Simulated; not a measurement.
Compressing NiMo$_{2}$B$_{2}$: a fit and a missing row

NiMo$_{2}$B$_{2}$, Immm, a = 3.189 Å, b = 4.567 Å, c = 7.113 Å. The structure is a COD entry; whether it is the stable form wasn't checked. The program: PBE, PAW, 420 eV, Γ-centred 14×14×14 mesh on 5 atoms, Gaussian smearing 0.10 eV; no spin polarisation. Shape and atoms are relaxed at each volume; pressure is positive in compression.

| V (Å³/atom) | P (GPa) |
| --- | --- |
| 9.740 | ? |
| 10.050 | 9.63 |
| 10.361 | 0.01 |
| 10.672 | -8.15 |
| 10.983 | -15.04 |

Task: Take V0 = 10.361 Å³/atom, count pressures from its P0 = 0.01 GPa, fit the third-order Birch–Murnaghan form to the other rows, and predict the missing pressure.

Result: With the Eulerian strain f = ½[(V0/V)^(2/3) − 1] and y = (P − P0)/[3f(1 + 2f)^(5/2)], the form is the line y = B0 + 1.5 B0 (B0′ − 4) f. Rows (f, y): 0.01026, 297.1; -0.00976, 292.8; -0.01906, 290.1. Means f = -0.006187, y = 293.33; Σ(Δf)² = 0.0004490, ΣΔfΔy = 0.1055; the slope is their ratio. y = 294.8 + 234.9 f GPa, so B0 = 294.8 GPa and B0′ = 4 + 2 × (234.9)/(3 × 294.8) = 4.53. At V = 9.740, f = 0.02103, y = 299.74 and P = 20.97 GPa. The run gave 20.98 GPa, so the fit is 0.01 GPa too low, within twice the rms miss on the fitted rows (0.009 GPa). The form still works here, 33 % of the fitted range beyond its end.

1 further run of this set didn't finish or converge.

Wall-clock times with 5 atoms in the input, where recorded: PBE fixed-volume relaxation (4 runs), 3.2 to 4.1 min each; PBE cell relaxation, 4.7 min. They ran on one thread (processor not recorded). Each time covers all that its run computed. The program was a development build.
